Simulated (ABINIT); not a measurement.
Ta2C:

```
Ta C
1.0
     3.10590    0.00000    0.00000
    -1.55295    2.68979    0.00000
     0.00000    0.00000    4.94640
Ta C
2 1
Direct
  0.66667 0.33333 0.74799
  0.33333 0.66667 0.25201
  0.00000 0.00000 0.00000
```

Base run:

* Program: ABINIT 10.8.3 (patched build)
* Functional: WC
* Potentials or basis: JTH PAW PBE v2.0
* Cutoff: 626 eV
* k mesh: 10 × 10 × 6
* Occupations: fermi-dirac, width 0.05 eV
* Spin: no spin polarisation

Its results: band gap on the k mesh none (metal or under the smearing width); pressure -2.1 GPa; largest force 0.088 eV/Å.

After a change of settings the same cell gave: band gap on the k mesh none (metal or under the smearing width); pressure 12.2 GPa; largest force 0.543 eV/Å. Which change was it?
A. functional from WC to AM05
B. functional from WC to BLYP
C. functional from WC to r2SCAN
D. functional from WC to SCAN

B.

BLYP binds less tightly than WC, so the same cell stands under more pressure.

Caveats: the PAW data sets were made with another functional, which shifts forces and pressure a little.

Runs at the PBE level aren't shown here.

Cost: 10 timed runs behind this (inputs of 3 atoms) needed 85 s to 5.1 min of wall time each (median 96 s), on one thread of Arm Neoverse V1. Among them: WC single point, 89 s; BLYP single point, 93 s; SCAN single point, 5 min; r2SCAN single point, 5.1 min. This isn't a like-for-like benchmark. The hosts were shared, so the times are rough.
